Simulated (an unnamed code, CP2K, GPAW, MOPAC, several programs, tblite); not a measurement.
What each method gives for CsHF₂ (I4/mcm)

An 8-atom cell of CsHF₂ (I4/mcm) from a materials database, relaxed with r2SCAN in the unnamed code, was computed with several methods. The symmetry is I4/mcm (No. 140, tetragonal); conventional cell a = 6.113 Å, c = 7.817 Å, 18.26 Å³ an atom. Around Cs lie 8 F at 3.09 Å; around H lie 2 F at 1.14 Å; around F lie 1 H at 1.14 Å and 4 Cs at 3.09 Å. The values are computed, spin-unpolarised, and not measurements.

Space group I4/mcm (No. 140). a = 6.113 Å, b = 6.113 Å, c = 7.817 Å, α = 90.00°, β = 90.00°, γ = 90.00°

| atom | site | symmetry | x | y | z |
| --- | --- | --- | --- | --- | --- |
| Cs | 4a | 422 | 0.0000 | 0.0000 | 0.7500 |
| H | 4d | m.mm | 0.0000 | 0.5000 | 0.0000 |
| F | 8h | m.2m | 0.3683 | 0.8683 | 0.5000 |

Gaps and times are for a single point on this cell; volume and bulk modulus come from each method's own relaxation or energy curve at fixed shape, which is too stiff where a cell has free coordinates or axes. Times are rough, from shared hosts (Arm Neoverse V2), and each method has its own mesh and cell size. A double dagger marks a value from a curve with shape and coordinates held. GFN1-xTB (tblite): levels, charges or heat of formation failed a check of plausibility, so no values are given. PM6 (MOPAC), PM7 (MOPAC), GFN1-xTB (tblite), GFN2-xTB (tblite) treat a cluster of cells at its zone centre, which samples few k points: where these miss a band edge, the gap comes out too large for that reason alone. Gaps from k meshes are read at a limited set of points (mesh, symmetry points, PBE's band edges), so each method's own least gap may be somewhat smaller. xTB and the PM methods were fitted mostly to molecules, and can miss a solid's gap by electronvolts. Minimal bases can be far off for gaps. Curves at held shape can't give the bulk modulus of a layered or molecular crystal, so none is listed. GLLB-SC's gap includes the derivative discontinuity. d marks a direct gap, i an indirect one (no mark: not told apart), a dash a value that wasn't computed or didn't pass its checks.

| method | kind | gap (eV) | own volume (Å³/atom) | bulk modulus (GPa) | atoms computed | processor time |
| --- | --- | --- | --- | --- | --- | --- |
| PM6 (MOPAC) | semi-empirical | 8.06 | – | – | 64 | – |
| PM7 (MOPAC) | semi-empirical | 3.25 | 18.84‡ | – | 64 | – |
| light PBE (260 eV, its own mesh) | light plane-wave | 6.65 d | – | – | 8 | 1.5 s |
| GFN1-xTB (tblite) | tight binding | – | – | – | 64 | – |
| GFN2-xTB (tblite) | tight binding | 2.28 | – | – | 64 | – |
| PBE | semilocal | 6.66 d | 19.48 | – | 8 | 9.3 s |
| r2SCAN | semilocal | 7.33 d | 18.26 | – | 8 | 20 s |
| PBE/SZV (CP2K) | small basis | 4.96 d | – | – | 8 | – |
| PBE/DZVP (CP2K) | small basis | 6.79 d | 19.27‡ | – | 8 | – |
| GLLB-SC (GPAW) | model potential | 12.10 | – | – | 8 | – |

Against r2SCAN (7.33 eV) the nearest gap at the points sampled is that of PBE/DZVP (CP2K) (-0.55 eV) and the farthest that of GFN2-xTB (tblite) (-5.05 eV). r2SCAN is only a yardstick of convenience: semilocal gaps usually lie below measured ones, which GLLB-SC and hybrids aim to mend.

Volumes against r2SCAN's: PBE +6.7 %.

The runs are scalar-relativistic, without spin-orbit coupling.
